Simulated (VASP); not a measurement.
# GaAs (P6_3mc) in VASP: notebook, part 2 of 2

VASP 6.6.1. The steps go on from the part before.

## (3) Relaxation of cell and atoms, revPBE

INCAR reads:

```
SYSTEM = GaAs
  PREC = Accurate
  ENCUT = 600
  EDIFF = 1E-6
  ISMEAR = -1
  SIGMA = 0.05
  LREAL = .False.
  LASPH = .True.
  NELM = 80
  ALGO = Fast
  ISIF = 3
  LWAVE = .False.
  LCHARG = .False.
  GGA = RE
  IBRION = 2
  NSW = 40
  EDIFFG = -0.005
```

KPOINTS reads:

```
Automatic mesh
0
Gamma
  8 8 4
  0 0 0
```

POSCAR reads:

```
GaAs
1.0
    3.9935904432      0.0000000000      0.0000000000
   -1.9967952216      3.4585507761      0.0000000000
    0.0000000000      0.0000000000      6.5861091900
As Ga
2 2
Direct
    0.6666666667      0.3333333333      0.8740159000
    0.3333333333      0.6666666667      0.3740159000
    0.6666666667      0.3333333333      0.4999841000
    0.3333333333      0.6666666667      0.9999841000
```

Potentials or basis: VASP PAW PBE potentials, release 64 (As, Ga_d).

Launch:

```bash
cat potpaw_PBE.64/As/POTCAR potpaw_PBE.64/Ga_d/POTCAR > POTCAR
mpirun -np 1 vasp_std > vasp.out
```

OUTCAR:

```text
SYSTEM = GaAs
   PREC = Accurate
   ENCUT = 600
   EDIFF = 1E-6
   ISMEAR = -1
   LREAL = .False.
   LASPH = .True.
   NELM = 80
   ISIF = 3
   GGA = RE
   IBRION = 2
   NSW = 40
   EDIFFG = -0.005

 ion  position               nearest neighbor table
   1  0.667  0.333  0.874-   4 2.45   4 2.45   4 2.45   3 2.46
   2  0.333  0.667  0.374-   3 2.45   3 2.45   3 2.45   4 2.46
   3  0.667  0.333  0.500-   2 2.45   2 2.45   2 2.45   1 2.46
   4  0.333  0.667  1.000-   1 2.45   1 2.45   1 2.45   2 2.46

  LATTYP: Found a hexagonal cell.
 ALAT       =     3.9935904432
 C/A-ratio  =     1.6491699096

  Lattice vectors:

 A1 = (   3.9935904432,   0.0000000000,   0.0000000000)
 A2 = (  -1.9967952216,   3.4585507761,   0.0000000000)
 A3 = (   0.0000000000,   0.0000000000,   6.5861091900)

Analysis of symmetry for initial positions (statically):
=====================================================================
 Subroutine PRICEL returns:
 Original cell was already a primitive cell.

 Routine SETGRP: Setting up the symmetry group for a
 hexagonal supercell.

 Subroutine GETGRP returns: Found 12 space group operations
 (whereof  6 operations were pure point group operations)
 out of a pool of 24 trial point group operations.

The static configuration has the point symmetry C_3v.
 The point group associated with its full space group is C_6v.

Analysis of symmetry for dynamics (positions and initial velocities):
=====================================================================
 Subroutine PRICEL returns:
 Original cell was already a primitive cell.

 Routine SETGRP: Setting up the symmetry group for a
 hexagonal supercell.

 Subroutine GETGRP returns: Found 12 space group operations
 (whereof  6 operations were pure point group operations)
 out of a pool of 24 trial point group operations.

The dynamic configuration has the point symmetry C_3v.
 The point group associated with its full space group is C_6v.

 Subroutine INISYM returns: Found 12 space group operations
 (whereof  6 operations are pure point group operations),
 and found     1 'primitive' translations

----------------------------------------------------------------------------------------

                                     Primitive cell

  volume of cell :      90.9676

  direct lattice vectors                    reciprocal lattice vectors
     3.993590443  0.000000000  0.000000000     0.250401240  0.144569223  0.000000000
    -1.996795222  3.458550776  0.000000000     0.000000000  0.289138447  0.000000000
     0.000000000  0.000000000  6.586109190     0.000000000  0.000000000  0.151834713

  length of vectors
     3.993590443  3.993590443  6.586109190     0.289138447  0.289138447  0.151834713

  position of ions in fractional coordinates (direct lattice)
     0.666666667  0.333333333  0.874015900
     0.333333333  0.666666667  0.374015900
     0.666666667  0.333333333  0.499984100
     0.333333333  0.666666667  0.999984100

  ion indices of the primitive-cell ions
   primitive index   ion index
                 1           1
                 2           2
                 3           3
                 4           4
[... 65 lines left out ...]
   ICHARG =      2    charge: 1-file 2-atom 10-const
   ISPIN  =      1    spin polarized calculation?
   LNONCOLLINEAR =      F non collinear calculations
   LSORBIT =      F    spin-orbit coupling
   LASPH  =      T    aspherical Exc in radial PAW
   ENCUT  =  600.0 eV  44.10 Ry    6.64 a.u.   7.98  7.98 13.15*2*pi/ulx,y,z
   NELM   =     80;   NELMIN=  2; NELMDL= -5     # of ELM steps
   EDIFF  = 0.1E-05   stopping-criterion for ELM
   LREAL  =      F    real-space projection
   EDIFFG = -.5E-02   stopping-criterion for IOM
   NSW    =     40    number of steps for IOM
   IBRION =      2    ionic relax: 0-MD 1-quasi-New 2-CG
   NFREE  =      1    steps in history (QN), initial steepest desc. (CG)
   ISIF   =      3    stress and relaxation
   ISYM   =      2    0-nonsym 1-usesym 2-fastsym
   POTIM  = 0.5000    time-step for ionic-motion
   TEBEG  =    0.0;   TEEND  =   0.0 temperature during run
   PSTRESS=    0.0 pullay stress
   NELECT =      36.0000    total number of electrons
   NUPDOWN=      -1.0000    fix difference up-down
   EMIN   =  10.00;   EMAX   =-10.00  energy-range for DOS
   EFERMI =   0.00;   METHOD = LEGACY
   ISMEAR =    -1;   SIGMA  =   0.05  broadening in eV -4-tet -1-fermi 0-gaus
   EFERMI_NEDOS =   21; number of points for ismear=-14 and -15
   IALGO  =     68    algorithm
   IMIX   =      4    mixing-type and parameters
     AMIX     =   0.40;   BMIX     =  1.00
     AMIX_MAG =   1.60;   BMIX_MAG =  1.00
  volume/ion in A,a.u.               =      22.74       153.47
  Fermi-wavevector in a.u.,A,eV,Ry     =   1.201933  2.271323 19.655549  1.444642
  Thomas-Fermi vector in A             =   2.337728
   LORBIT       =      0    0 simple, 1 ext, 2 COOP (PROOUT), +10 PAW based schemes
   GGA     = RE    functional components
   LHFCALC =     F    Hartree Fock is set to
   AEXX    =    0.0000 exact exchange contribution
   IVDW    =     0    specifies the selected vdW correction
   LEPSILON=     F    determine dielectric tensor
   LRPA    =     F    only Hartree local field effects (RPA)
 conjugate gradient relaxation of ions
 non-spin polarized calculation
 RMM-DIIS sequential band-by-band and
  energy-cutoff  :      600.00
  volume of cell :       90.97
 maximum number of plane-waves:      3062
 NGX is ok and might be reduce to    32
   NGX = 15   NGY = 15   NGZ = 27

--------------------------------------- Ionic step        1  -------------------------------------------

 number of electron      35.9999993 magnetization

 Free energy of the ion-electron system (eV)
  ---------------------------------------------------
  ext. energy  EPLUGINS =         0.00000000
  ---------------------------------------------------
  free energy    TOTEN  =       -15.26830263 eV

  energy without entropy =      -15.26827484  energy(sigma->0) =      -15.26828874

------------------------ aborting loop because EDIFF is reached ----------------------------------------

  FORCE on cell =-STRESS in cart. coord.  units (eV):
  Direction    XX          YY          ZZ          XY          YZ          ZX
  --------------------------------------------------------------------------------------
  -------------------------------------------------------------------------------------
  Total        2.4483512      2.4483512      2.3663204      0.0000000      0.0000000     -0.0000000
  in kB       43.1218809     43.1218809     41.6771027      0.0000000      0.0000000     -0.0000000
  external PRESSURE =      42.6402882 kB  Pullay stress =       0.0000000 kB
[... 95 lines left out ...]
  FREE ENERGIE OF THE ION-ELECTRON SYSTEM (eV)
  ---------------------------------------------------
  free  energy   TOTEN  =       -15.3458331749 eV

  energy  without entropy=      -15.3450620648  energy(sigma->0) =      -15.34544762

[... ionic steps 4 to 7 ...]

--------------------------------------- Ionic step        8  -------------------------------------------

 number of electron      36.0000010 magnetization

------------------------ aborting loop because EDIFF is reached ----------------------------------------
[... 71 lines left out ...]
--------------------------------------- Ionic step       10  -------------------------------------------

 number of electron      36.0000010 magnetization

 Free energy of the ion-electron system (eV)
  ---------------------------------------------------
  ext. energy  EPLUGINS =         0.00000000
  ---------------------------------------------------
  free energy    TOTEN  =       -15.34586419 eV

  energy without entropy =      -15.34510463  energy(sigma->0) =      -15.34548441

 E-fermi :   3.5198     XC(G=0):  -9.1265

 val. band max:        3.4445646471   @ k =   0.0000   0.0000   0.0000
 cond. band min:       3.5374941439   @ k =   0.0000   0.0000   0.0000
 fundamental gap:      0.0929294968
 Fermi energy:         3.5197551391

 k-point     1 :       0.0000    0.0000    0.0000
  band No.  band energies     occupation
      1     -11.3984      2.00000
      2     -11.3410      2.00000
      3     -11.3385      2.00000
      4     -11.3385      2.00000
      5     -11.3287      2.00000
      6     -11.3287      2.00000
[... 589 lines left out ...]
     21       6.7927      0.00000
     22       6.7927      0.00000

 [... further k-points ...]

------------------------ aborting loop because EDIFF is reached ----------------------------------------

  FORCE on cell =-STRESS in cart. coord.  units (eV):
  Direction    XX          YY          ZZ          XY          YZ          ZX
  --------------------------------------------------------------------------------------
  -------------------------------------------------------------------------------------
  Total        0.0106201      0.0106201     -0.0025268      0.0000000     -0.0000000      0.0000000
  in kB        0.1751741      0.1751741     -0.0416780      0.0000000     -0.0000000      0.0000000
  external PRESSURE =       0.1028901 kB  Pullay stress =       0.0000000 kB
[... 19 lines left out ...]
  FREE ENERGIE OF THE ION-ELECTRON SYSTEM (eV)
  ---------------------------------------------------
  free  energy   TOTEN  =       -15.3458641854 eV

  energy  without entropy=      -15.3451046275  energy(sigma->0) =      -15.34548441

 reached required accuracy - stopping structural energy minimisation
```

OSZICAR:

```text
N       E                     dE             d eps       ncg     rms          rms(c)
DAV:   1     0.252902701595E+03    0.25290E+03   -0.18928E+04  1320   0.252E+03
DAV:   2     0.130818174384E+02   -0.23982E+03   -0.23534E+03  1424   0.507E+02
DAV:   3    -0.146677853178E+02   -0.27750E+02   -0.27390E+02  1590   0.133E+02
DAV:   4    -0.155172415579E+02   -0.84946E+00   -0.84674E+00  1578   0.249E+01
[... 67 lines left out ...]
RMM:   2    -0.153458650294E+02    0.17163E-05   -0.40708E-06   981   0.239E-02    0.397E-03
RMM:   3    -0.153458645150E+02    0.51433E-06   -0.95287E-07   678   0.111E-02
   9 F= -.15345865E+02 E0= -.15345484E+02  d E =-.229978E-04
       N       E                     dE             d eps       ncg     rms          rms(c)
DAV:   1    -0.153458643028E+02    0.72658E-06   -0.29075E-06   928   0.238E-02    0.243E-03
RMM:   2    -0.153458641854E+02    0.11742E-06   -0.67606E-07   669   0.898E-03
  10 F= -.15345864E+02 E0= -.15345484E+02  d E =-.226681E-04
```

Run time: 4.5 min. Hardware: 1 thread of Intel Xeon Platinum 8559C (Emerald Rapids), shared host; peak memory 0.27 GiB.

What came out:

| Property | Result |
| --- | --- |
| Free energy | -15.3459 eV |
| Relaxed volume | 24.28 Å³/atom |
| Relaxed cell | a = 4.083 Å, b = 4.083 Å, c = 6.728 Å, α = 90.00°, β = 90.00°, γ = 120.00° |
| Space group after relaxing (to 0.05 Å) | P6_3mc (No. 186) |
| Energy gained by relaxing | 19.4 meV/atom |
| Ionic steps | 10 |
| Pressure after relaxing | 0.0 GPa |
| Largest force after relaxing | 0.004 eV/Å |
| Band gap on the k mesh | 0.09 eV, direct |

Forces on the atoms (eV/Å):
```
As   0.000  0.000  0.004
As   0.000  0.000  0.004
Ga   0.000  0.000 -0.004
Ga   0.000  0.000 -0.004
```

Step by step:
```tsv
step	energy change (eV)	largest force (eV/Å)	pressure (GPa)	volume (Å³)
1	0.0000	0.0166	4.26	90.97
2	-0.0707	0.0238	-1.06	99.17
3	-0.0775	0.0156	-0.02	97.15
4	-0.0775	0.0154	0.16	97.03
5	-0.0775	0.0002	0.09	97.05
6	-0.0775	0.0004	0.07	97.05
7	-0.0776	0.0072	-0.09	97.16
8	-0.0776	0.0034	0.04	97.13
9	-0.0776	0.0048	-0.02	97.14
10	-0.0776	0.0041	0.01	97.13
```

Final structure:
```
As Ga
1.0
     4.08292    0.00000    0.00000
    -2.04146    3.53591    0.00000
     0.00000    0.00000    6.72819
As Ga
2 2
Direct
  0.66667 0.33333 0.87404
  0.33333 0.66667 0.37404
  0.66667 0.33333 0.49996
  0.33333 0.66667 0.99996
```

Levels at points of the mesh, in eV from the valence-band top:
| k point | band 15 | band 16 | band 17 | band 18 | band 19 | band 20 | band 21 | band 22 |
| --- | --- | --- | --- | --- | --- | --- | --- | --- |
| (0.00, 0.00, 0.00) | -1.14 | -0.17 | 0.00 | 0.00 | 0.09 | 0.63 | 3.51 | 3.51 |
| (0.50, 0.00, 0.00) | -3.76 | -2.48 | -2.17 | -1.11 | 1.45 | 2.16 | 3.85 | 4.56 |
| (0.00, 0.00, 0.50) | -0.65 | -0.65 | -0.65 | -0.65 | 1.29 | 1.29 | 4.28 | 4.28 |
| (0.50, 0.00, 0.50) | -2.03 | -2.03 | -1.91 | -1.91 | 1.31 | 1.31 | 3.02 | 3.02 |

Caveat: the PAW data sets were made with another functional, which shifts forces and pressure a little. A hybrid or GW would open this gap; revPBE tends to underestimate it.

## (4) For comparison

An earlier run on the cell as given: functional PBEsol; potentials or basis VASP PAW PBE potentials, release 64 (As, Ga_d); cutoff 520 eV; k mesh 8 × 8 × 4; occupations fermi-dirac, width 0.05 eV; no spin polarisation.

* Pressure: -0.2 GPa
* Largest force: 0.007 eV/Å
* Band gap on the k mesh: 0.41 eV, direct

## (5) The runs side by side

```csv
task,level,cell,cutoff (eV),ladder,gap on the mesh (eV),pressure (GPa),relaxed volume (Å³/atom)
relaxation of cell and atoms,RPBE,relaxed,600,-,0.07,0.0,24.49
relaxation of cell and atoms,revPBE,relaxed,600,-,0.09,0.0,24.28
single point,PBEsol,as given,520,free,0.41,-0.2,-
```

Alike in all rows: potentials or basis VASP PAW PBE potentials, release 64 (As, Ga_d); no spin polarisation; k mesh 8 × 8 × 4; smearing fermi-dirac 0.05 eV.

Caveats: the PAW data sets were made with another functional, which shifts forces and pressure a little.

Total energies depend on the potentials used, so only differences within one code and one set of settings carry meaning.
